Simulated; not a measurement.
# Point defect: H interstitial in AlAs

These are results of an electronic-structure code, DFT PBE, scalar-relativistic, plane waves, PAW, not measurements. (420 eV cutoff, 2×2×2 k-mesh, Gaussian smearing of 0.01 eV, collinear spin in charge 0 alone)

Host crystal, relaxed:

```yaml
crystal:
  lattice:
    - [0.00000, 2.86396, 2.86396]
    - [2.86396, 0.00000, 2.86396]
    - [2.86396, 2.86396, 0.00000]
  atoms:
    - { symbol: Al, position: [0.00000, 0.00000, 0.00000] }
    - { symbol: As, position: [0.75000, 0.75000, 0.75000] }
```

Supercell of 16 atoms, rows in host cell vectors: 0 -2 2; 0 0 2; -2 0 2. Atoms relax at the host's cell, keeping the symmetry that the supercell leaves at the site. The cell is small, so energies carry finite-size errors of tenths of an eV. The host's Kohn–Sham gap is 1.50 eV. Atoms are taken from and returned to the elements' standard states. Charged cells are corrected for image charges with the computed static dielectric tensor (mean 11.6) and aligned with the host's potential at far atoms (alignment terms reach 0.08 eV; the program doubts the alignment in some charges, where it is up to 0.08 eV). No band-filling term is added, and the Fermi level counts from the host's valence band top.

Defect: H interstitial at (0.250, 0.250, 0.250) of the host cell.

Question: What is the formation energy of the neutral defect?

Answer: 1.85 eV.

Question: Does the neutral defect carry a moment, and how do its surroundings relax?

Answer: It changes the cell's moment by 0.25 μB (a fraction, from partly filled bands). The nearest neighbours before are 4 Al at 2.48 Å, 6 As at 2.86 Å; after relaxation the atoms near the site are 4 Al at 2.42 Å, 6 As at 2.89 Å; the largest move is 0.06 Å.

Question: Charges +1, 0, -1 were computed. Which is stable where in the gap?

Answer: Among the charges computed the stable one is 0 at the valence band top, changing to -1 at 0.54 eV. In charge +1 the extra carrier would gain by moving to a band edge of the host, so it isn't bound in the gap. In charge +1, 0 the cell has partly filled bands: a level of the defect may be part filled, the carrier may sit in the host's bands, or levels may cross between the k points, so transitions that involve it are doubtful. Other sites of the defect weren't tried. Levels between neighbouring charges: (+1/0) -0.30 eV, (0/-1) 0.54 eV.

Time and hardware: 7 of the runs behind this took 1.2 to 16 s of wall time each (median 4.9 s), on 1 to 4 threads of Intel Xeon Platinum 8488C (Sapphire Rapids), where recorded. Among them: PBE single point (16 atoms), 1.2 s on 4 threads; PBE relaxation (3 runs, 17 atoms), 4.9 to 9.7 s each on 4 threads. The times give a sense of scale, and aren't a controlled comparison. Some machines were shared, so the times are rough. The program was a development build.
